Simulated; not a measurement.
**Lattice vibrations of BAs at Γ at 35 GPa**

The calculation used an electronic-structure code, DFT PBE, scalar-relativistic, plane waves, PAW. Cutoff 420 eV, 10×10×10 k-points (Γ-centred), fixed occupations. No spin polarisation. Phonons by linear response, acoustic sum rule imposed.

The cell, relaxed at 35 GPa:
```yaml
crystal:
  lattice:
    - [0.00000, 2.26195, 2.26195]
    - [2.26195, 0.00000, 2.26195]
    - [2.26195, 2.26195, 0.00000]
  atoms:
    - { symbol: B, position: [0.00000, 0.00000, 0.00000] }
    - { symbol: As, position: [0.75000, 0.75000, 0.75000] }
```

Other phases may be more stable at this pressure. The run warned that the force constants aren't converged on this k mesh, so the frequencies and all that is formed from them are rough.

Question: Give the high-frequency dielectric tensor ε∞.

Answer:
```
9.30 0.00 0.00
0.00 9.30 0.00
0.00 0.00 9.30
```

Question: Give the Born effective charges.

Answer:
| atom | Z*xx | Z*yy | Z*zz | mean |
| --- | --- | --- | --- | --- |
| B (atom 1) | -0.97 | -0.97 | -0.97 | -0.97 |
| As (atom 2) | 0.97 | 0.97 | 0.97 | 0.97 |

Question: How large is the static dielectric tensor with the ions free to move, and what share of it is ionic?

Answer:
```
9.6 0.0 0.0
0.0 9.6 0.0
0.0 0.0 9.6
```
The ions give 3 % of its trace.

Cost: 1 run of about 0.87 core-minutes, on Intel Xeon Platinum 8259CL (Skylake/Cascade Lake) (shared hosts).